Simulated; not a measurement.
The system is TiRu.

```
CELL_PARAMETERS angstrom
3.06700 0.00000 0.00000
0.00000 3.06700 0.00000
0.00000 0.00000 3.06700
ATOMIC_POSITIONS crystal
Ru 0.00000 0.00000 0.00000
Ti 0.50000 0.50000 0.50000
```

* Program: an electronic-structure code
* Task: relaxation of cell and atoms
* Functional: PBEsol
* Potentials or basis: built-in PAW
* Cutoff: 420 eV (not typed: the program's choice for these potentials)
* k mesh: 9 × 9 × 9
* Occupations: fermi-dirac, width 0.05 eV
* Spin: no spin polarisation

At the start: volume 14.42 Å³/atom.

How do energy, volume and symmetry change on relaxing?

It ends after 5 steps and the volume is 14.14 Å³/atom (-2.0 %); space group Pm-3m (No. 221, to 0.05 Å).

The path:
| step | energy change (eV) | largest force (eV/Å) | volume (Å³) |
| --- | --- | --- | --- |
| 1 | 0.0000 | 0.0000 | 28.85 |
| 2 | -0.0022 | 0.0000 | 27.79 |
| 3 | -0.0083 | 0.0000 | 28.29 |
| 4 | -0.0083 | 0.0000 | 28.28 |
| 5 | -0.0082 | 0.0000 | 28.28 |

Final structure:
```yaml
crystal:
  lattice:
    - [3.04660, 0.00000, 0.00000]
    - [0.00000, 3.04660, 0.00000]
    - [0.00000, 0.00000, 3.04660]
  atoms:
    - { symbol: Ru, position: [0.00000, 0.00000, 0.00000] }
    - { symbol: Ti, position: [0.50000, 0.50000, 0.50000] }
```

Caveat: the plane-wave basis is chosen anew once the cell has moved, so the energies of steps on either side of that aren't comparable; the PAW data sets come from PBE, with cores solved anew for the run's functional, which leaves a small shift of forces and pressure.

Time and hardware: the PBEsol cell relaxation behind this (2 atoms in its input) needed 12 s on 2 threads of Intel Xeon at 2.5 GHz (Skylake/Cascade Lake), with a peak memory of 0.35 GiB. Launch command: `dft run input.yaml --threads 2 --pin off --max-ram 5632MiB --backend cpu --events-out ev --progress --plain --runs-dir out`. The host was shared, and the program was a development build.
